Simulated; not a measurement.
## Stress against strain in CaPb3

```
CELL_PARAMETERS angstrom
4.89100 0.00000 0.00000
0.00000 4.89100 0.00000
0.00000 0.00000 4.89100
ATOMIC_POSITIONS crystal
Ca 0.00000 0.00000 0.00000
Pb 0.00000 0.50000 0.50000
Pb 0.50000 0.00000 0.50000
Pb 0.50000 0.50000 0.00000
```

Atom numbers follow the list: Ca1, Pb2, Pb3, Pb4.

The cell is COD entry 5910096, as deposited and not checked against the literature; nothing was relaxed. It is an old determination, and later ones may differ.

Spin–orbit coupling is left out, though it moves levels of the heavy atoms by tenths of an eV or more.

Method: DFT, LDA, all-electron LAPW, scalar-relativistic.

Settings: a Γ-centred 7×7×7 k mesh, Fermi–Dirac smearing of 0.03 eV, basis error target 1 meV/atom, no spin polarisation.

The strain is applied along the Cartesian axes of the cell as listed (the other components stay zero). Fractional coordinates are held (clamped ions).

σ is the change of stress from the unstrained cell, whose pressure is -2.37 GPa (positive in compression); in σ tension is positive, so slopes are stress–strain coefficients at that pressure. In a metal the k mesh adds noise.

Only quantities that a quadratic follows smoothly over the whole series are listed; rougher ones are left out.

```
    εzz  σzz (GPa)  σxx (GPa)
-0.0200      -0.94      -0.63
 0.0000       0.00       0.00
 0.0100       0.51       0.27
 0.0200       1.00       0.53
```

Fit the series and read off the stiffness at zero strain.

Least-squares fits y = p0 + p1 x + p2 x² to the rows give σzz (GPa): p1 = 48.6, p2 = 59; σxx (GPa): p1 = 28.9, p2 = -120. So C11 = 49 GPa and C12 = 29 GPa, which gives B = (C11 + 2 C12)/3 = 36 GPa.

One run, at εzz = -0.0100, is withheld. Predict its row.

The fits give -0.47, -0.30; the run gave -0.49, -0.30.

Timing: 5 timed runs behind this (inputs of 4 atoms) took 70 s to 1.7 min of wall time each (median 1.7 min), on one thread of Arm Neoverse V1 or Intel Xeon Platinum 8488C (Sapphire Rapids). Launch command: `dft run input.yaml --threads 1 --pin off --max-ram 4096MiB --backend cpu --events-out ev --progress --plain --runs-dir out`. The hosts were shared with other jobs. The program was a development build.
